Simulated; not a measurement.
## Strain response of SrSi

Method: DFT PBEsol, scalar-relativistic, plane waves, PAW. Settings: 420 eV cutoff, 8×4×10 k-mesh, Gaussian smearing of 0.10 eV, no spin polarisation.

Starting point, cell and atoms relaxed:

```xyz
8
Lattice="4.7473 0.0000 0.0000 0.0000 11.2529 0.0000 0.0000 0.0000 4.0022" Properties=species:S:1:pos:R:3 pbc="T T T"
Sr    0.0000    4.0541    1.0005
Sr    2.3737    1.5724    3.0016
Sr    2.3737    9.6805    1.0005
Sr    0.0000    7.1989    3.0016
Si    0.0000    0.7205    1.0005
Si    2.3737    4.9059    3.0016
Si    2.3737    6.3470    1.0005
Si    0.0000   10.5324    3.0016
```

Deformation: all cell vectors scaled alike, the atoms relaxed, all within the symmetry that the strain leaves. Energies are extrapolated to zero smearing.

```
strain (%)  ΔE (meV/atom) a (Å) b (Å) c (Å)
      -4.5           83.8  4.534  10.747  3.822
      -3.0           35.6  4.605  10.915  3.882
      -1.5            8.6  4.676  11.084  3.942
      +0.0            0.0  4.747  11.253  4.002
      +1.5            7.5  4.819  11.422  4.062
      +3.0           28.8  4.890  11.591  4.122
      +4.5           61.6  4.961  11.759  4.182
```

Task: What stiffness (1/V) d²E/dε² at zero strain does a cubic fit over all points give?

Result: A cubic fit gives (1/V) d²E/dε² = 431 GPa at zero strain (nine times the bulk modulus at fixed shape).

Wall time of the runs with 8 atoms in the input, where recorded: PBEsol single point, 42 s; PBEsol relaxation (6 runs), 2.3 to 2.7 min each. They ran on one thread of Arm Neoverse V1. The times give a sense of scale, and aren't a controlled comparison. The hosts were shared with other jobs. The program was a development build.
